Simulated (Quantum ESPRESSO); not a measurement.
# ZnS (F-43m) in Quantum ESPRESSO: notebook, part 2 of 2

Quantum ESPRESSO 7.5.

## 3. Dielectric tensor, WC

File pw.in:

```
&CONTROL
  calculation = 'scf'
  prefix = 'pwscf'
  outdir = './tmp'
  pseudo_dir = './pseudo'
  tprnfor = .true.
  tstress = .true.
  disk_io = 'low'
/
&SYSTEM
  ibrav = 0
  A = 3.82120505
  nat = 2
  ntyp = 2
  ecutwfc = 70
  nbnd = 20
  input_dft = 'wc'
  occupations = 'smearing'
  smearing = 'fd'
  degauss = 0.00367493
/
&ELECTRONS
  conv_thr = 4d-10
  electron_maxstep = 120
  mixing_beta = 0.5
/
ATOMIC_SPECIES
Zn    65.3800 Zn_ONCV_PBE-1.2.upf
S     32.0600 S_ONCV_PBE-1.2.upf
CELL_PARAMETERS alat
   0.0000000000    0.7071067804    0.7071067804
   0.7071067804    0.0000000000    0.7071067804
   0.7071067804    0.7071067804    0.0000000000
ATOMIC_POSITIONS alat
Zn     1.0606601705    1.0606601705    1.0606601705
S      0.0000000000    0.0000000000    0.0000000000
K_POINTS automatic
6 6 6 1 1 1
```

File gamma.in:

```
&CONTROL
  calculation = 'bands'
  prefix = 'pwscf'
  outdir = './tmp'
  pseudo_dir = './pseudo'
  disk_io = 'low'
  verbosity = 'high'
/
&SYSTEM
  ibrav = 0
  A = 3.82120505
  nat = 2
  ntyp = 2
  ecutwfc = 70
  nbnd = 20
  input_dft = 'wc'
  occupations = 'smearing'
  smearing = 'fd'
  degauss = 0.00367493
/
&ELECTRONS
  conv_thr = 1d-08
  electron_maxstep = 120
  mixing_beta = 0.5
  diago_full_acc = .true.
  startingwfc = 'random'
/
ATOMIC_SPECIES
Zn    65.3800 Zn_ONCV_PBE-1.2.upf
S     32.0600 S_ONCV_PBE-1.2.upf
CELL_PARAMETERS alat
   0.0000000000    0.7071067804    0.7071067804
   0.7071067804    0.0000000000    0.7071067804
   0.7071067804    0.7071067804    0.0000000000
ATOMIC_POSITIONS alat
Zn     1.0606601705    1.0606601705    1.0606601705
S      0.0000000000    0.0000000000    0.0000000000
K_POINTS crystal
1
0.0 0.0 0.0 1
```

File scf2.in:

```
&CONTROL
  calculation = 'scf'
  prefix = 'pwscf'
  outdir = './tmp'
  pseudo_dir = './pseudo'
  tprnfor = .true.
  tstress = .true.
  disk_io = 'low'
/
&SYSTEM
  ibrav = 0
  A = 3.82120505
  nat = 2
  ntyp = 2
  ecutwfc = 70
  nbnd = 20
  input_dft = 'wc'
  occupations = 'fixed'
/
&ELECTRONS
  conv_thr = 1d-13
  electron_maxstep = 120
  mixing_beta = 0.5
  startingpot = 'file'
/
ATOMIC_SPECIES
Zn    65.3800 Zn_ONCV_PBE-1.2.upf
S     32.0600 S_ONCV_PBE-1.2.upf
CELL_PARAMETERS alat
   0.0000000000    0.7071067804    0.7071067804
   0.7071067804    0.0000000000    0.7071067804
   0.7071067804    0.7071067804    0.0000000000
ATOMIC_POSITIONS alat
Zn     1.0606601705    1.0606601705    1.0606601705
S      0.0000000000    0.0000000000    0.0000000000
K_POINTS automatic
6 6 6 1 1 1
```

File ph.in:

```
dielectric of ZnS
&INPUTPH
  prefix = 'pwscf'
  outdir = './tmp'
  tr2_ph = 1d-18
  fildyn = 'dyn'
  niter_ph = 90
  alpha_mix(1) = 0.7
  epsil = .true.
  trans = .false.
  zeu = .true.
/
0.0000000000 0.0000000000 0.0000000000
```

Potentials or basis: SG15 PBE 1.2.

On the command line:

```bash
> OMP_NUM_THREADS=1 pw.x -in pw.in > pw.out
> OMP_NUM_THREADS=1 pw.x -in gamma.in > gamma.out
> OMP_NUM_THREADS=1 pw.x -in scf2.in > scf2.out
> OMP_NUM_THREADS=1 ph.x -in ph.in > ph.out
```

pw.out:

```text
This program is part of the open-source Quantum ESPRESSO suite
     for quantum simulation of materials; please cite
         "P. Giannozzi et al., J. Phys.:Condens. Matter 21 395502 (2009);
         "P. Giannozzi et al., J. Phys.:Condens. Matter 29 465901 (2017);
         "P. Giannozzi et al., J. Chem. Phys. 152 154105 (2020);
     in publications or presentations arising from this work. More details at

     IMPORTANT: XC functional enforced from input :
     Exchange-correlation= WC
                           (   1   4  11   4   0   0   0)
     Any further DFT definition will be discarded
     Please, verify this is what you really want

     Message from routine setup:
     using ibrav=0 with symmetry is DISCOURAGED, use correct ibrav instead

     G-vector sticks info
     --------------------
     sticks:   dense  smooth     PW     G-vecs:    dense   smooth      PW
     Sum        1015    1015    313                20995    20995    3527

     Using Slab Decomposition

     bravais-lattice index     =            0
     lattice parameter (alat)  =       7.2210  a.u.
     unit-cell volume          =     266.2457 (a.u.)^3
     number of atoms/cell      =            2
     number of atomic types    =            2
     number of electrons       =        26.00
     number of Kohn-Sham states=           20
     kinetic-energy cutoff     =      70.0000  Ry
     charge density cutoff     =     280.0000  Ry
     scf convergence threshold =      4.0E-10
     mixing beta               =       0.5000
     number of iterations used =            8  plain     mixing
     Exchange-correlation= WC
                           (   1   4  11   4   0   0   0)

     celldm(1)=   7.221031  celldm(2)=   0.000000  celldm(3)=   0.000000
     celldm(4)=   0.000000  celldm(5)=   0.000000  celldm(6)=   0.000000

     crystal axes: (cart. coord. in units of alat)
               a(1) = (   0.000000   0.707107   0.707107 )
               a(2) = (   0.707107   0.000000   0.707107 )
               a(3) = (   0.707107   0.707107   0.000000 )

     reciprocal axes: (cart. coord. in units 2 pi/alat)
               b(1) = ( -0.707107  0.707107  0.707107 )
               b(2) = (  0.707107 -0.707107  0.707107 )
               b(3) = (  0.707107  0.707107 -0.707107 )

     PseudoPot. # 1 for Zn read from file:
     Zn_ONCV_PBE-1.2.upf
     Pseudo is Norm-conserving, Zval = 20.0
     Generated using ONCVPSP code by D. R. Hamann
     Using radial grid of  602 points,  6 beta functions with:
                l(1) =   0
                l(2) =   0
                l(3) =   1
                l(4) =   1
                l(5) =   2
                l(6) =   2

     PseudoPot. # 2 for S  read from file:
     S_ONCV_PBE-1.2.upf
     Pseudo is Norm-conserving, Zval =  6.0
     Generated using ONCVPSP code by D. R. Hamann
     Using radial grid of  602 points,  4 beta functions with:
                l(1) =   0
                l(2) =   0
                l(3) =   1
                l(4) =   1

     atomic species   valence    mass     pseudopotential
     Zn               20.00    65.38000     Zn( 1.00)
     S                 6.00    32.06000     S ( 1.00)

     24 Sym. Ops. (no inversion) found

   Cartesian axes

     site n.     atom                  positions (alat units)
         1        Zn     tau(   1) = (   1.0606602   1.0606602   1.0606602  )
         2        S      tau(   2) = (   0.0000000   0.0000000   0.0000000  )

     number of k points=    28  Fermi-Dirac smearing, width (Ry)=  0.0037
                       cart. coord. in units 2pi/alat
        k(    1) = (   0.0589256   0.0589256   0.0589256), wk =   0.0185185
        k(    2) = (   0.1767767   0.1767767  -0.0589256), wk =   0.0555556
        k(    3) = (   0.2946278   0.2946278  -0.1767767), wk =   0.0555556
        k(    4) = (  -0.2946278  -0.2946278   0.4124790), wk =   0.0555556
        k(    5) = (  -0.1767767  -0.1767767   0.2946278), wk =   0.0555556
        k(    6) = (  -0.0589256  -0.0589256   0.1767767), wk =   0.0555556
[... 20 lines left out ...]
        k(   27) = (   0.2946278   0.2946278   0.2946278), wk =   0.0185185
        k(   28) = (  -0.2946278  -0.2946278   0.8838835), wk =   0.0555556

     Dense  grid:    20995 G-vectors     FFT dimensions: (  40,  40,  40)

     Initial potential from superposition of free atoms

     starting charge      25.9670, renormalised to      26.0000
     Starting wfcs are random

     Self-consistent Calculation

     iteration #  1     ecut=    70.00 Ry     beta= 0.50
     Davidson diagonalization with overlap
     ethr =  1.00E-02,  avg # of iterations = 11.4

     Threshold (ethr) on eigenvalues was too large:
     Diagonalizing with lowered threshold

     Davidson diagonalization with overlap
     ethr =  4.66E-04,  avg # of iterations =  1.9

     total energy              =    -420.61670033 Ry
     estimated scf accuracy    <       0.11376559 Ry
[... 57 lines left out ...]
     iteration # 10     ecut=    70.00 Ry     beta= 0.50
     Davidson diagonalization with overlap
     ethr =  8.34E-12,  avg # of iterations =  2.0

     End of self-consistent calculation

          k = 0.0589 0.0589 0.0589 (  2682 PWs)   bands (ev):

  -117.5222 -71.6180 -71.6180 -71.6180  -5.6943   1.1016   1.1134   1.1134
     1.6110   1.6110   6.8194   7.3647   7.3647   9.8455  13.6400  13.8477
    13.8477  18.7649  18.7649  19.4519
[... 87 lines left out ...]
  -117.5222 -71.6181 -71.6180 -71.6180  -4.5036   1.0681   1.4372   1.4446
     1.6819   1.8105   2.9070   5.0198   5.2559  10.8630  11.6280  17.6584
    18.5950  19.1025  21.0632  21.9911

          k =-0.5303 0.1768-0.0589 (  2633 PWs)   bands (ev):

  -117.5222 -71.6181 -71.6180 -71.6180  -4.6593   1.1358   1.3424   1.4136
     1.6596   1.7147   3.2483   5.0057   5.5490  11.7277  12.5490  15.3241
    17.2905  18.4728  21.3985  21.9090

          k =-0.4125 0.0589 0.0589 (  2635 PWs)   bands (ev):
[... 61 lines left out ...]
  -117.5222 -71.6181 -71.6180 -71.6180  -4.7077   1.2209   1.2699   1.5623
     1.6311   1.8111   2.3944   5.3987   6.2960  11.6519  13.5748  15.0121
    16.0214  19.4147  19.5978  21.1104

     the Fermi energy is     8.5624 ev

!    total energy              =    -420.65260202 Ry
     estimated scf accuracy    <          1.1E-10 Ry
     smearing contrib. (-TS)   =      -0.00000000 Ry
     internal energy E=F+TS    =    -420.65260202 Ry

     The total energy is F=E-TS. E is the sum of the following terms:
     one-electron contribution =    -337.66676307 Ry
     hartree contribution      =     172.30254600 Ry
     xc contribution           =     -40.69307216 Ry
     ewald contribution        =    -214.59531279 Ry

     convergence has been achieved in  10 iterations

     Forces acting on atoms (cartesian axes, Ry/au):

     atom    1 type  1   force =    -0.00000000    0.00000000   -0.00000000
     atom    2 type  2   force =    -0.00000000   -0.00000000    0.00000000

     Total force =     0.000000     Total SCF correction =     0.000000

     Computing stress (Cartesian axis) and pressure

          total   stress  (Ry/bohr**3)                   (kbar)     P=      -17.14
  -0.00011654  -0.00000000   0.00000000          -17.14       -0.00        0.00
  -0.00000000  -0.00011654  -0.00000000           -0.00      -17.14       -0.00
   0.00000000  -0.00000000  -0.00011654            0.00       -0.00      -17.14

=------------------------------------------------------------------------------=
   JOB DONE.
=------------------------------------------------------------------------------=
```

gamma.out:

```text
This program is part of the open-source Quantum ESPRESSO suite
     for quantum simulation of materials; please cite
         "P. Giannozzi et al., J. Phys.:Condens. Matter 21 395502 (2009);
         "P. Giannozzi et al., J. Phys.:Condens. Matter 29 465901 (2017);
         "P. Giannozzi et al., J. Chem. Phys. 152 154105 (2020);
     in publications or presentations arising from this work. More details at

[... 348 lines left out ...]

  -117.5224 -71.6182 -71.6182 -71.6182  -5.7481   1.1034   1.1034   1.1034
     1.6119   1.6119   7.4349   7.4349   7.4349   9.3539  13.7249  13.7249
    13.7249  19.0068  19.1205  19.1205

=------------------------------------------------------------------------------=
   JOB DONE.
=------------------------------------------------------------------------------=
```

Hardware: 1 thread of Intel Xeon Platinum 8488C (Sapphire Rapids), shared host.

What came out:

```yaml
Free_energy: -5723.2702 eV
Pressure: -1.7 GPa
Electronic_dielectric_tensor_diagonal: 6.20
Born_charges_mean_of_the_diagonal: Zn +1.99; S -1.99 e
```

Levels at points of the mesh, in eV from the valence-band top:
```tsv
k point	band 11	band 12	band 13	band 14	band 15	band 16
(0.08, 0.08, 0.08)	-0.55	0.00	0.00	2.48	6.28	6.48
```

Electronic dielectric tensor:
```
6.20 0.00 0.00
0.00 6.20 0.00
0.00 0.00 6.20
```

Born effective charge tensors (e):
atom 1, Zn
```
1.99 0.00 0.00
0.00 1.99 0.00
0.00 0.00 1.99
```
atom 2, S
```
-1.99  0.00  0.00
 0.00 -1.99  0.00
 0.00  0.00 -1.99
```

Caveat: the potentials were made for another functional, which shifts forces and pressure.

## 4. Against experiment

Step 2. A measured high-frequency dielectric constant of ZnS is 5.14 (a printed reference work, monograph); the calculated 6.13 misses it by +19.3 %.

Step 3. Against the measured high-frequency dielectric constant of ZnS, 5.14 (a printed reference work, monograph), the calculated 6.20 is off by +20.6 %.
